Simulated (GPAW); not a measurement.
Runs of GPAW 26.7.0 on BaO2. It takes space group I4/mmm (No. 139, tetragonal). The conventional cell has a = 3.802 Å, b = 3.802 Å, c = 6.779 Å, α = 90.00°, β = 90.00°, γ = 90.00°. Around Ba (site symmetry 4/mmm) lie 10 O at 2.65 to 2.79 Å. O (site symmetry 4mm) has 1 O at 1.48 Å as nearest neighbours. 

```csv
level,potentials or basis,spin,k mesh,band points,spin axis theta (degrees),spin axis phi (degrees),soc after scf,gap on the mesh (eV),pressure (GPa),largest force (eV/Å)
LDA,"the program's PAW data sets (release 1.2.1) made for this functional, pw",off,10 × 10 × 10,60,-,-,-,1.97,(a),(c)
PBEsol,"PAW data sets generated in the run's folder for this functional, pw","SOC, no magnetisation",7 × 7 × 7,60,0,0,second variation,2.09,-0.5,0.22
PBEsol,"PAW data sets generated in the run's folder for this functional, pw",off,10 × 10 × 10,100,-,-,-,2.03,-0.5,0.22
RPBE,"the program's PAW data sets (release 1.2.1) made for this functional, pw",off,10 × 10 × 10,60,-,-,-,2.34,7.6,(b)
```

Alike in all rows: task band structure; cell as given; cutoff (eV) 800; smearing fermi-dirac 0.05 eV.

Problem. Estimate the missing entries.

Solution. (a) -3.9; (b) 0.26; (c) 0.50.

Caveats: spin-orbit coupling is left out, which moves the levels of the heavy elements (some runs); spin-orbit coupling was added after a scalar SCF, so levels and gaps hold it while energy, forces, pressure and moments don't (some runs); this program's spin-orbit splittings come out too wide for heavy elements (some runs).

A k mesh can miss the band edges, and rows without SOC leave out spin-orbit coupling on Ba.

Runs at the PBE level aren't shown here.

Wall times with 3 atoms in the input: LDA band structure, 3.1 min on one thread of Arm Neoverse V1; PBEsol band structure (2 runs), 3.2 to 6.5 min each on one thread of Arm Neoverse N1; RPBE band structure, 5.5 min on one thread of Arm Neoverse N1. This isn't a like-for-like benchmark. The hosts were shared with other jobs, which can slow a run.
